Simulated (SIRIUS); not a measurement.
**TiAu under changes of volume**

One of the cells (17.572 Å³/atom); the others are scaled copies at fixed shape and fractional positions:

```
CELL_PARAMETERS angstrom
3.27555 0.00000 0.00000
0.00000 3.27555 0.00000
0.00000 0.00000 3.27555
ATOMIC_POSITIONS crystal
Au 0.00000 0.00000 0.00000
Ti 0.50000 0.50000 0.50000
```

Measurements of this composition are mostly on another form, of space group No. 51.

- Program: SIRIUS 7.10.0
- Functional: PBE
- Potentials or basis: PseudoDojo 0.4.1 PBE standard (scalar relativistic)
- Cutoff: 1152 eV
- Density cutoff: 4606 eV
- k mesh: 8 × 8 × 8
- Occupations: fermi-dirac, width 0.05 eV
- Spin: no spin polarisation

```tsv
volume (Å³/atom)	energy over the lowest point (meV/atom)	pressure (GPa)
16.194	?	?
16.538	17.30	7.7
16.883	4.74	4.2
17.572	0.00	-1.6
17.917	6.39	-4.1
18.261	17.78	-6.3
```

Task: What does the run at 16.194 Å³/atom give?

Result: Energy over the lowest point 37.76 meV/atom; pressure 11.6 GPa.

Worked out: A Birch-Murnaghan fit of order 3 (a polynomial in V^(-2/3)) to the other rows has its minimum at 17.35 Å³/atom with B0 = V·E''(V) = 141 GPa and B' = 4.6. It gives 37.67 meV/atom at 16.194 Å³/atom, against the run's 37.76, and -dE/dV = 11.5 GPa, against 11.6.

Energies are extrapolated to zero smearing.

Timing: 6 timed runs behind this (PBE single point; inputs of 2 atoms) took 57 to 62 s of wall time each (median 58 s), on one thread of Arm Neoverse V2. The hosts were shared, so the times are rough.
